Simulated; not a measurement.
Two-dimensional strain map in HfH$_{2}$

All numbers below come from DFT PBEsol, scalar-relativistic, plane waves, PAW. Settings: plane waves to 420 eV, k-mesh 20×20×20 (Γ-centred), Gaussian smearing 0.15 eV. Spin–orbit coupling is left out, which can shift energies with elements as heavy as these. No spin polarisation. Energies are free energies at this smearing, counted from the undisturbed cell; pressure is positive in compression.

The undisturbed cell (as given, not relaxed at this level; it stands at -5.1 GPa, and it needn't be the usual structure):

```yaml
crystal:
  lattice:
    - [-1.73900, 1.73900, 2.18050]
    - [1.73900, -1.73900, 2.18050]
    - [1.73900, 1.73900, -2.18050]
  atoms:
    - { symbol: Hf, position: [0.00000, 0.00000, 0.00000] }
    - { symbol: H, position: [0.75000, 0.25000, 0.50000] }
    - { symbol: H, position: [0.25000, 0.75000, 0.50000] }
```

The cell is strained by p along both x and y and by q along z, fractional coordinates fixed. Points are written (p, q).

p was sampled at -0.080, -0.040, 0.000, 0.040, 0.080 and q at -0.080, -0.040, 0.000, 0.040, 0.080.

Question: Where on the computed points is the energy highest, and how high?

Answer: At (0.080, 0.080): 242.0 meV/atom.

Question: Away from (0, 0), which computed point is lowest?

Answer: (0.000, -0.040): -5.2 meV/atom.

The map, in meV/atom:

| p \ q | -0.080 | -0.040 | 0.000 | 0.040 | 0.080 |
| --- | --- | --- | --- | --- | --- |
| -0.080 | 215.6 | 143.0 | 89.3 | 48.9 | 19.7 |
| -0.040 | 66.6 | 28.9 | 9.8 | 4.6 | 8.8 |
| 0.000 | 6.5 | -5.2 | 0.0 | 19.0 | 48.1 |
| 0.040 | 15.7 | 23.5 | 46.7 | 82.4 | 128.2 |
| 0.080 | 78.8 | 101.0 | 137.4 | 185.1 | 242.0 |

Timing: 25 of the runs behind this (PBEsol single point; inputs of 3 atoms) took 15 to 28 s of wall time each (median 18 s), on one thread of Arm Neoverse V1. Launch command: `dft run input.yaml --threads 1 --pin off --max-ram 2560MiB --backend cpu --events-out ev --progress --plain --runs-dir out`. The hosts were shared with other jobs. The program was a development build.
